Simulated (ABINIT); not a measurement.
Set up this calculation in ABINIT 10.8.3 (patched build), as the native input.

* Task: single point
* Functional: PBE
* Potentials or basis: JTH PAW PBE v2.0
* Cutoff: 517 eV
* k mesh: 9 × 9 × 4
* Occupations: fermi-dirac, width 0.05 eV
* Spin: no spin polarisation
* Fine-grid cutoff: 1034.03 eV
* Exchange and correlation inside the PAW spheres: full angular mesh (pawxcdev 0, this build's default; the released program takes 1)

TaSe2:

```
Ta Se
1.0
     3.50985    0.00000    0.00000
    -1.75492    3.03962    0.00000
     0.00000    0.00000    6.59960
Ta Se
1 2
Cartesian
  0.0000 0.0000 0.0000
  0.0000 2.0264 1.6275
  1.7549 1.0132 4.9721
```

The cell is a database's computed one.

These files were run (other wordings do the same):

run.abi

```
# Pseudopotentials
pp_dirpath "./"
pseudos "Ta.GGA_PBE-JTH.xml, Se.GGA_PBE-JTH.xml"

# Structure
acell 3*1.0
rprim
     6.6326508515     0.0000000000     0.0000000000
    -3.3163254259     5.7440441319     0.0000000000
     0.0000000000     0.0000000000    12.4714343589
ntypat 2
znucl 73 34
natom 3
typat 1 2 2
xred
     0.0000000000     0.0000000000     0.0000000000
     0.3333333333     0.6666666667     0.2466072700
     0.6666666667     0.3333333333     0.7533927300

# Plane-wave basis
ecut 517.016339 eV
pawecutdg 38.0

# k points
kptopt 1
ngkpt 9 9 4
nshiftk 1
shiftk 0.0 0.0 0.0

# Exchange and correlation
ixc 11

# Bands and occupations
nband 17
occopt 3
tsmear 0.00183747

# SCF cycle
nstep 100
tolvrs 1.0e-9

# Output
iomode 3
prtwf 0
prtden 0
prteig 0
prtebands 0
enunit 1
```

Potentials or basis: JTH PAW PBE v2.0.

The run is started by

```sh
$ abinit run.abi > log 2>&1
```

Results of the run:

The pressure is 1.3 GPa and the largest force is 0.299 eV/Å. The band gap on the k mesh is none (metal or under the smearing width) and the valence electrons inside the program's atomic spheres are Ta 10.47; Se 4.00.

Caveat: this functional lacks dispersion, which binds the layers, so the pressure and a relaxed spacing across them are unreliable.

Run time: 66 s on 1 thread of Arm Neoverse V1 (shared host), peak memory 0.15 GiB.
